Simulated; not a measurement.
Crystal: Bi2Te2Se.

```xyz
5
Lattice="2.1610 1.2476 10.5856 -2.1610 1.2476 10.5856 0.0000 -2.4953 10.5856" Properties=species:S:1:pos:R:3 pbc="T T T"
Bi    0.0000    0.0000   12.4398
Bi    0.0000    0.0000   19.3169
Te    0.0000    0.0000   24.7831
Te    0.0000    0.0000    6.9736
Se    0.0000    0.0000    0.0000
```

The cell is a database's computed one.

Base run:

| Quantity | Value |
| --- | --- |
| Program | unnamed code |
| Functional | PBE |
| Potentials or basis | built-in PAW |
| Cutoff | 420 eV (not typed: the program's choice for these potentials) |
| k mesh | 7 × 7 × 7 |
| Occupations | gaussian, width 0.05 eV |
| Spin | no spin polarisation |

Its results: band gap on the k mesh 0.47 eV, direct; pressure 0.9 GPa; largest force 0.139 eV/Å.

Problem. The run is repeated on the same cell with these changes: functional from PBE to PBEsol; occupations from gaussian, width 0.05 eV to gaussian, width 0.1 eV. What comes out?

Solution. Band gap on the k mesh 0.41 eV, direct; pressure -1.5 GPa; largest force 0.050 eV/Å.

Caveats: odd divisions of the mesh miss points on the zone boundary, where band edges often lie, so the gap on the mesh can be too wide; spin-orbit coupling is left out, which as a rule narrows the gap of such compounds by several tenths of an eV; the PAW data sets come from PBE, with cores solved anew for the run's functional, which leaves a small shift of forces and pressure (some runs).

A k mesh can miss the band edges.

Wall-clock times with 5 atoms in the input: PBEsol single point, 27 s; PBE single point, 28 s. They ran on 2 threads of Intel Xeon at 2.5 GHz (Skylake/Cascade Lake). Launch command: `dft run input.yaml --threads 2 --pin off --max-ram 5632MiB --backend cpu --events-out ev --progress --plain --runs-dir out`. This isn't a like-for-like benchmark. The hosts were shared, and the program was a development build.
